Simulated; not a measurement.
# Ti: the cost of one run

Computed with an electronic-structure code (DFT, at the level named in each step, unless a step's input says otherwise).

## Step 1: The structure to begin with

It takes space group Fm-3m (No. 225, cubic). The conventional cell has a = 4.109 Å, b = 4.109 Å, c = 4.109 Å, α = 90.00°, β = 90.00°, γ = 90.00°. Around Ti (site symmetry m-3m) lie 12 Ti at 2.91 Å.

As a file:

```cif
data_structure
_symmetry_space_group_name_H-M 'P 1'
_symmetry_Int_Tables_number 1
_cell_length_a 2.9056
_cell_length_b 2.9056
_cell_length_c 2.9056
_cell_angle_alpha 60.000
_cell_angle_beta 60.000
_cell_angle_gamma 60.000
_cell_volume 17.35
loop_
_atom_site_label
_atom_site_type_symbol
_atom_site_fract_x
_atom_site_fract_y
_atom_site_fract_z
_atom_site_occupancy
Ti1 Ti 0.00000 0.00000 0.00000 1
```

The cell is one relaxed in the Materials Project, used as it stands.

## Step 2: No relativity, r²SCAN, LAPW

input.yaml reads:

```yaml
crystal:
  lattice:
    - [0.0, 2.0545745385, 2.0545745385]
    - [2.0545745385, 0.0, 2.0545745385]
    - [2.0545745385, 2.0545745385, 0.0]
  atoms:
    - { symbol: Ti, position: [0.0, 0.0, 0.0] }
kpoints:
  mp_grid: { grid: [14, 14, 14] }
  band_path:
    path:
      - [0.0, 0.0, 0.0]
      - [0.5, 0.0, 0.5]
      - [0.625, 0.25, 0.625]
      - [0.375, 0.375, 0.75]
      - [0.0, 0.0, 0.0]
      - [0.5, 0.5, 0.5]
      - [0.5, 0.25, 0.75]
      - [0.5, 0.0, 0.5]
    npoints: 5
scf:
  occupations: { method: fermi_dirac, width: 0.03 }
hamiltonian:
  xc: r2scan
  pseudopotentials:
    kind: all_electron
    lapw: { basis_error: 0.0005 }
    relativity: none
output:
  forces: true
  stress: true
  eigenvalues: true
```

Run with:

```console
dft run input.yaml --threads 1 --pin off --max-ram 2048MiB --backend cpu --events-out ev --progress --plain --runs-dir out
```

What time and memory should one allow on 1 thread of Intel Xeon at 2.80GHz (Skylake/Cascade Lake), shared host?

About 8.2 s, with a peak of 0.35 GiB.
